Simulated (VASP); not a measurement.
# Ti2O (P-3m1) in VASP: notebook

One crystal, Ti2O, is run at these levels: PBE; tasks: single point.

Program: VASP 6.6.1. These are calculated values, not measurements. Logs are shortened: lines on timing, memory, paths and dates and some standing lists are left out, and cuts for length are marked.

### Step 1. The crystal as given

The structure is trigonal, space group P-3m1 (No. 164). Conventional cell: a = 2.919 Å, b = 2.919 Å, c = 4.713 Å, α = 90.00°, β = 90.00°, γ = 120.00°. Ti (site symmetry 3m) is surrounded by 3 O at 2.14 Å. O (site symmetry -3m) has 6 Ti at 2.14 Å as nearest neighbours.

### Step 2. Single point, PBE

Contents of INCAR:

```
SYSTEM = Ti2O
ADDGRID = .False.
ALGO = Normal
EDIFF = 1E-6
ENCUT = 1100
GGA = PE
ISIF = 2
ISMEAR = 0
LASPH = .True.
LCHARG = .False.
LREAL = .False.
LWAVE = .False.
NELM = 100
PREC = Accurate
SIGMA = 0.05
```

Contents of KPOINTS:

```
k-points
0
Gamma
  11 11 6
  0 0 0
```

Contents of POSCAR:

```
Ti2O
1.0
    2.9194000000      0.0000000000      0.0000000000
   -1.4597000000      2.5282745638      0.0000000000
    0.0000000000      0.0000000000      4.7130000000
Ti O
2 1
Direct
    0.3333333333      0.6666666667      0.7212600000
    0.6666666667      0.3333333333      0.2787400000
    0.0000000000      0.0000000000      0.0000000000
```

Potentials or basis: VASP PAW PBE potentials, release 64 (Ti_sv, O_h).

Run with:

```console
cat potpaw_PBE.64/Ti_sv/POTCAR potpaw_PBE.64/O_h/POTCAR > POTCAR
mpirun -np 1 vasp_std > vasp.out
```

OUTCAR:

```text
SYSTEM = Ti2O
   EDIFF = 1E-6
   ENCUT = 1100
   GGA = PE
   ISIF = 2
   ISMEAR = 0
   LASPH = .True.
   LREAL = .False.
   NELM = 100
   PREC = Accurate

 Found     84 irreducible k-points:

 Following reciprocal coordinates:
            Coordinates               Weight
  0.000000  0.000000  0.000000      1.000000
  0.090909  0.000000  0.000000      6.000000
  0.181818  0.000000  0.000000      6.000000
  0.272727  0.000000  0.000000      6.000000
  0.363636  0.000000  0.000000      6.000000
  0.454545  0.000000  0.000000      6.000000
   k-points           NKPTS =     84   k-points in BZ     NKDIM =     84   number of bands    NBANDS=     19
   number of dos      NEDOS =    301   number of ions     NIONS =      3
   total plane-waves  NPLWV =  55296
   dimension x,y,z NGX =    32 NGY =   32 NGZ =   54
   dimension x,y,z NGXF=    64 NGYF=   64 NGZF=  108
   ions per type =               2   1
   NGX,Y,Z   is equivalent  to a cutoff of  18.22, 18.22, 19.05 a.u.
   NGXF,Y,Z  is equivalent  to a cutoff of  36.44, 36.44, 38.10 a.u.
 SYSTEM =  Ti2O
   PREC   = accura    normal or accurate (medium, high low for compatibility)
   ISTART =      0    job   : 0-new  1-cont  2-samecut
   ICHARG =      2    charge: 1-file 2-atom 10-const
   ISPIN  =      1    spin polarized calculation?
   LNONCOLLINEAR =      F non collinear calculations
   LSORBIT =      F    spin-orbit coupling
   LASPH  =      T    aspherical Exc in radial PAW
   ENCUT  = 1100.0 eV  80.85 Ry    8.99 a.u.   7.89  7.89 12.75*2*pi/ulx,y,z
   NELM   =    100;   NELMIN=  2; NELMDL= -5     # of ELM steps
   EDIFF  = 0.1E-05   stopping-criterion for ELM
[... 12 lines left out ...]
   EMIN   =  10.00;   EMAX   =-10.00  energy-range for DOS
   EFERMI =   0.00;   METHOD = LEGACY
   ISMEAR =     0;   SIGMA  =   0.05  broadening in eV -4-tet -1-fermi 0-gaus
   EFERMI_NEDOS =   21; number of points for ismear=-14 and -15
   IALGO  =     38    algorithm
[... 12 lines left out ...]
   LRPA    =     F    only Hartree local field effects (RPA)
 non-spin polarized calculation
 Gauss-broadening in eV      SIGMA  =   0.05
  energy-cutoff  :     1100.00
  volume of cell :       34.79
 maximum number of plane-waves:      2908
   NGX = 15   NGY = 15   NGZ = 25

 number of electron      29.9999997 magnetization

 Free energy of the ion-electron system (eV)
  ---------------------------------------------------
  ext. energy  EPLUGINS =         0.00000000
  ---------------------------------------------------
  free energy    TOTEN  =       -25.93274197 eV

  energy without entropy =      -25.93018479  energy(sigma->0) =      -25.93146338

 E-fermi :  10.6770     XC(G=0): -12.5216

 val. band max:       10.6764131099   @ k =   0.4545   0.0000   0.3333
 cond. band min:      10.6907408452   @ k =   0.2727   0.0909   0.3333
 fundamental gap:      0.0143277353
 Fermi energy:        10.6769832290

 k-point     1 :       0.0000    0.0000    0.0000
  band No.  band energies     occupation
      1     -46.5034      2.00000
      2     -46.3229      2.00000
      3     -23.2311      2.00000
      4     -22.4555      2.00000
      5     -22.4555      2.00000
      6     -22.3452      2.00000
[... 11 lines left out ...]
     18      11.5990      0.00000
     19      11.5990      0.00000

 k-point     2 :       0.0909    0.0000    0.0000
  band No.  band energies     occupation
      1     -46.4937      2.00000
      2     -46.3197      2.00000
      3     -23.2056      2.00000
      4     -22.5130      2.00000
      5     -22.4711      2.00000
      6     -22.3793      2.00000
[... 11 lines left out ...]
     18      11.5991      0.00000
     19      11.7062      0.00000

 k-point     3 :       0.1818    0.0000    0.0000
  band No.  band energies     occupation
      1     -46.4669      2.00000
      2     -46.3116      2.00000
      3     -23.1349      2.00000
      4     -22.6468      2.00000
      5     -22.5105      2.00000
      6     -22.5023      2.00000
[... 11 lines left out ...]
     18      11.9240      0.00000
     19      12.1890      0.00000

 k-point     4 :       0.2727    0.0000    0.0000
  band No.  band energies     occupation
      1     -46.4295      2.00000
      2     -46.3031      2.00000
      3     -23.0377      2.00000
      4     -22.8148      2.00000
      5     -22.6432      2.00000
      6     -22.5591      2.00000
[... 11 lines left out ...]
     18      12.5081      0.00000
     19      12.5428      0.00000

 k-point     5 :       0.3636    0.0000    0.0000
  band No.  band energies     occupation
      1     -46.3912      2.00000
      2     -46.2992      2.00000
      3     -22.9717      2.00000
      4     -22.9574      2.00000
      5     -22.7274      2.00000
      6     -22.6016      2.00000
[... 11 lines left out ...]
     18      13.1149      0.00000
     19      13.1396      0.00000

 k-point     6 :       0.4545    0.0000    0.0000
  band No.  band energies     occupation
      1     -46.3641      2.00000
      2     -46.3009      2.00000
      3     -23.0613      2.00000
      4     -22.9544      2.00000
      5     -22.7026      2.00000
      6     -22.6262      2.00000
[... 11 lines left out ...]
     18      13.5966      0.00000
     19      13.6108      0.00000

 [... further k-points ...]
[... 5 lines left out ...]
  --------------------------------------------------------------------------------------
  -------------------------------------------------------------------------------------
  Total        2.1965799      2.1965799      3.5054561      0.0000000      0.0000000      0.0000000
  in kB      101.1678025    101.1678025    161.4506623      0.0000000      0.0000000      0.0000000
  external PRESSURE =     121.2620891 kB  Pullay stress =       0.0000000 kB

 VOLUME and BASIS-vectors are now :
 -----------------------------------------------------------------------------
  energy-cutoff  :     1100.00
  volume of cell :       34.79
      direct lattice vectors                 reciprocal lattice vectors
     2.919400000  0.000000000  0.000000000     0.342536138  0.197763331  0.000000000
    -1.459700000  2.528274564  0.000000000     0.000000000  0.395526662  0.000000000
     0.000000000  0.000000000  4.713000000     0.000000000  0.000000000  0.212179079

 POSITION                                       TOTAL-FORCE (eV/Angst)
 -----------------------------------------------------------------------------------
     -0.00000      1.68552      3.39930         0.000000      0.000000      1.065310
      1.45970      0.84276      1.31370        -0.000000      0.000000     -1.065310
      0.00000      0.00000      0.00000         0.000000      0.000000      0.000000
 -----------------------------------------------------------------------------------
    total drift:                                0.000000     -0.000000      0.000000

  FREE ENERGIE OF THE ION-ELECTRON SYSTEM (eV)
  ---------------------------------------------------
  free  energy   TOTEN  =       -25.9327419746 eV

  energy  without entropy=      -25.9301847926  energy(sigma->0) =      -25.93146338
```

Wall time 83 s (1 thread of Intel Xeon Platinum 8559C (Emerald Rapids), shared host); peak memory 0.33 GiB.

The run converged, but some of its settings lie outside the range that counts as converged, so its numbers aren't taken as properties of the crystal.

Results:

* Free energy: -25.9327 eV
* Pressure: 12.1 GPa
* Largest force: 1.065 eV/Å
* Band gap on the k mesh: none (metal or under the smearing width)

Caveat: semilocal functionals often make such compounds metallic where correlation or magnetic order opens a gap, which also shifts bond lengths; forces of over 1 eV/Å show positions far from the minimum, so gaps and moduli don't describe the material at rest.

### Step 3. Single point, PBE

INCAR is that of step 2.

KPOINTS is that of step 2.

Contents of POSCAR:

```
Ti2O
1.0
    2.9194000000      0.0000000000      0.0000000000
   -1.4597000000      2.5282745638      0.0000000000
    0.0000000000      0.0000000000      4.7130000000
Ti O
2 1
Direct
    0.3122740000      0.6520910000      0.7058380000
    0.6844540000      0.3305170000      0.2873400000
   -0.0178690000     -0.0046390000      0.0063140000
```

Potentials or basis: VASP PAW PBE potentials, release 64 (Ti_sv, O_h).

Run with:

```console
cat potpaw_PBE.64/Ti_sv/POTCAR potpaw_PBE.64/O_h/POTCAR > POTCAR
mpirun -np 1 vasp_std > vasp.out
```

Wall time 6.5 min (1 thread of Intel Xeon Platinum 8559C (Emerald Rapids), shared host); peak memory 0.75 GiB.

The run converged, but some of its settings lie outside the range that counts as converged, so its numbers aren't taken as properties of the crystal.

Results:

```yaml
Free_energy: -25.6925 eV
Pressure: 13.5 GPa
Largest_force: 2.858 eV/Å
Band_gap_on_the_k_mesh: none (metal or under the smearing width)
```

Caveat: semilocal functionals often make such compounds metallic where correlation or magnetic order opens a gap, which also shifts bond lengths.

### Step 4. Single point, PBE

Changes to INCAR since step 3:

```diff
@@ -4,3 +4,3 @@
 EDIFF = 1E-6
-ENCUT = 1100
+ENCUT = 800
 GGA = PE
```

Contents of KPOINTS:

```
k-points
0
Gamma
  13 13 7
  0 0 0
```

Contents of POSCAR:

```
Ti2O
1.0
    2.9194000000      0.0000000000      0.0000000000
   -1.4597000000      2.5282745638      0.0000000000
    0.0000000000      0.0000000000      4.7130000000
Ti O
2 1
Direct
    0.3333333333      0.6666666667      0.7212600000
    0.6666666667      0.3333333333      0.2787400000
    0.0000000000      0.0000000000      0.0000000000
```

Run with:

```console
cat potpaw_PBE.64/Ti_sv/POTCAR potpaw_PBE.64/O_h/POTCAR > POTCAR
mpirun -np 1 vasp_std > vasp.out
```

Wall time 81 s (1 thread of Intel Xeon Platinum 8559C (Emerald Rapids), shared host); peak memory 0.28 GiB.

These settings aren't checked as converged: the numbers below hold their error.

Results:

```yaml
Free_energy: -25.9318 eV
Largest_force: 1.037 eV/Å
Band_gap_on_the_k_mesh: none (metal or under the smearing width)
```

Caveat: the cutoff is under 1.25 times the usual one of these potentials, so pressure, stress and relaxed cells hold a basis-set (Pulay) error; semilocal functionals often make such compounds metallic where correlation or magnetic order opens a gap, which also shifts bond lengths; forces of over 1 eV/Å show positions far from the minimum, so gaps and moduli don't describe the material at rest.

### Step 5. Single point, PBE

INCAR is that of step 4.

KPOINTS is that of step 4.

Contents of POSCAR:

```
Ti2O
1.0
    2.9194000000      0.0000000000      0.0000000000
   -1.4597000000      2.5282745638      0.0000000000
    0.0000000000      0.0000000000      4.7130000000
Ti O
2 1
Direct
    0.3122740000      0.6520910000      0.7058380000
    0.6844540000      0.3305170000      0.2873400000
   -0.0178690000     -0.0046390000      0.0063140000
```

Run with:

```console
cat potpaw_PBE.64/Ti_sv/POTCAR potpaw_PBE.64/O_h/POTCAR > POTCAR
mpirun -np 1 vasp_std > vasp.out
```

It took 6 min on 1 thread of Intel Xeon Platinum 8559C (Emerald Rapids), shared host; peak memory 0.72 GiB.

These settings aren't checked as converged: the numbers below hold their error.

Results:

```yaml
Free_energy: -25.6899 eV
Largest_force: 2.840 eV/Å
Band_gap_on_the_k_mesh: none (metal or under the smearing width)
```

Caveat: the cutoff is under 1.25 times the usual one of these potentials, so pressure, stress and relaxed cells hold a basis-set (Pulay) error; semilocal functionals often make such compounds metallic where correlation or magnetic order opens a gap, which also shifts bond lengths.

### Step 6. Single point, PBE

Changes to INCAR since step 5:

```diff
@@ -4,3 +4,3 @@
 EDIFF = 1E-6
-ENCUT = 800
+ENCUT = 900
 GGA = PE
```

KPOINTS is that of step 5.

Contents of POSCAR:

```
Ti2O
1.0
    2.9194000000      0.0000000000      0.0000000000
   -1.4597000000      2.5282745638      0.0000000000
    0.0000000000      0.0000000000      4.7130000000
Ti O
2 1
Direct
    0.3333333333      0.6666666667      0.7212600000
    0.6666666667      0.3333333333      0.2787400000
    0.0000000000      0.0000000000      0.0000000000
```

Potentials or basis: VASP PAW PBE potentials, release 64 (Ti_sv, O_h).

Run with:

```console
cat potpaw_PBE.64/Ti_sv/POTCAR potpaw_PBE.64/O_h/POTCAR > POTCAR
mpirun -np 1 vasp_std > vasp.out
```

Run time: 97 s. Hardware: 1 thread of Intel Xeon Platinum 8559C (Emerald Rapids), shared host; peak memory 0.31 GiB.

The run converged, but some of its settings lie outside the range that counts as converged, so its numbers aren't taken as properties of the crystal.

What came out:

- Free energy: -25.9341 eV
- Pressure: 11.8 GPa
- Largest force: 1.036 eV/Å
- Band gap on the k mesh: none (metal or under the smearing width)

Caveat: the cutoff is under 1.25 times the usual one of these potentials, so pressure, stress and relaxed cells hold a basis-set (Pulay) error; semilocal functionals often make such compounds metallic where correlation or magnetic order opens a gap, which also shifts bond lengths; forces of over 1 eV/Å show positions far from the minimum, so gaps and moduli don't describe the material at rest.

### Step 7. The reference run

An earlier run on the cell as given: functional PBE; potentials or basis VASP PAW PBE potentials, release 64 (Ti_sv, O); cutoff 520 eV; k mesh 10 × 10 × 6; occupations fermi-dirac, width 0.05 eV; no spin polarisation.

* Pressure: 12.1 GPa
* Largest force: 1.061 eV/Å
* Band gap on the k mesh: none (metal or under the smearing width)
